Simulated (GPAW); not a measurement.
The system is WS2 (Tungstenite).

```
W S
1.0
     3.18000    0.00000    0.00000
    -1.59000    2.75396    0.00000
     0.00000    0.00000   12.50000
W S
2 4
Direct
  0.66667 0.33333 0.75000
  0.33333 0.66667 0.25000
  0.66667 0.33333 0.37500
  0.33333 0.66667 0.87500
  0.66667 0.33333 0.12500
  0.33333 0.66667 0.62500
```

| Quantity | Value |
| --- | --- |
| Program | GPAW 26.7.0 |
| Task | relaxation of cell and atoms |
| Functional | revPBE |
| Dispersion | D4 |
| Potentials or basis | the program's PAW data sets (release 1.2.1) made for this functional |
| Cutoff | 600 eV |
| Basis | pw |
| k mesh | 6 × 6 × 2 |
| Occupations | fermi-dirac, width 0.05 eV |
| Spin | no spin polarisation |

At the start: pressure -2.5 GPa; volume 18.24 Å³/atom.

Task: How do energy, volume and symmetry change on relaxing?

Result: Over 11 steps the energy falls by 18.3 meV/atom and the volume is 16.86 Å³/atom (-7.6 %); space group P6_3/mmc (No. 194, to 0.05 Å).

Step by step:
| step | energy change (eV) | largest force (eV/Å) | pressure (GPa) | volume (Å³) |
| --- | --- | --- | --- | --- |
| 1 | 0.0000 | 0.2512 | -2.51 | 109.47 |
| 2 | -0.0072 | 0.2063 | -2.57 | 109.25 |
| 3 | -0.0502 | 0.1692 | -2.43 | 106.45 |
| 4 | -0.0562 | 0.1480 | -1.83 | 105.74 |
| 5 | -0.0659 | 0.0240 | 0.08 | 104.19 |
| 6 | -0.0684 | 0.0911 | 0.52 | 103.94 |
| 7 | -0.0757 | 0.2270 | 1.28 | 103.36 |
| 8 | -0.0862 | 0.3247 | 1.82 | 102.51 |
| 9 | -0.0998 | 0.3144 | 1.82 | 101.30 |
| 10 | -0.1073 | 0.1652 | 0.92 | 101.00 |
| 11 | -0.1098 | 0.0212 | 0.05 | 101.19 |

Final structure:
```
W S
1.0
     3.14179    0.00000    0.00000
    -1.57089    2.72087    0.00000
     0.00000    0.00000   11.83688
W S
2 4
Direct
  0.66667 0.33333 0.75000
  0.33333 0.66667 0.25000
  0.66667 0.33333 0.38339
  0.33333 0.66667 0.88339
  0.66667 0.33333 0.11661
  0.33333 0.66667 0.61661
```

Caveat: the k mesh is coarse; the real-space grid changes only in steps as the cell moves.

Run time: a run of the revPBE+D4 cell relaxation behind this (6 atoms in its input) took 11 min on one thread of AMD EPYC 7R43 (Zen 3). The host was shared with other jobs, which can slow a run.
